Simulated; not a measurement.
A crystal relaxed with r2SCAN in a PAW code has space group R-3m:H (No. 166) and a = 3.395 Å, c = 25.240 Å.

```
atom  site       x       y       z
  Xx    6c  0.3333  0.6667  0.8885
  Xx    3a  0.0000  0.0000  0.0000
   N    6c  0.6667  0.3333  0.9552
   N    6c  0.0000  0.0000  0.8678
```

With r2SCAN the valence top lies at Γ and the conduction bottom at F, 1.45 eV higher; the smallest vertical gap, at Γ, is 1.92 eV. With HSE06 the valence top lies at Γ and the conduction bottom at F, 2.00 eV higher; the smallest vertical gap, at Γ, is 2.58 eV. The PBE gap is indirect, 1.13 eV (Γ to F), below the direct gap of 1.61 eV at Γ. Meshes: r2SCAN 8×8×8, HSE06 6×6×6, PBE 8×8×8.

**Question.** Which element is Xx?
A. Hf
B. Zr
C. Ti
D. Sn

**Answer.** A. Xx is Hf: Hf3N4 (R-3m) from a database of computed structures. Around Hf lie 7 N at 2.03–2.58 Å; around Hf lie 6 N at 2.26 Å; around N lie 6 Hf at 2.26–2.58 Å; around N lie 4 Hf at 2.03–2.26 Å.

Spin-unpolarised throughout; all numbers are computed.

Spin-orbit coupling is left out, which matters wherever the heavy atoms make up the band edges.

Timing: 6 timed runs behind this (inputs of 7 atoms) needed 14 s to 10 min of wall time each (median 82 s), on 4 threads of AMD EPYC (Zen 3). For example: PBE band structure, 14 s; HSE06 single point, 10 min. The times give a sense of scale, and aren't a controlled comparison. The hosts were shared, and the program was a development build.
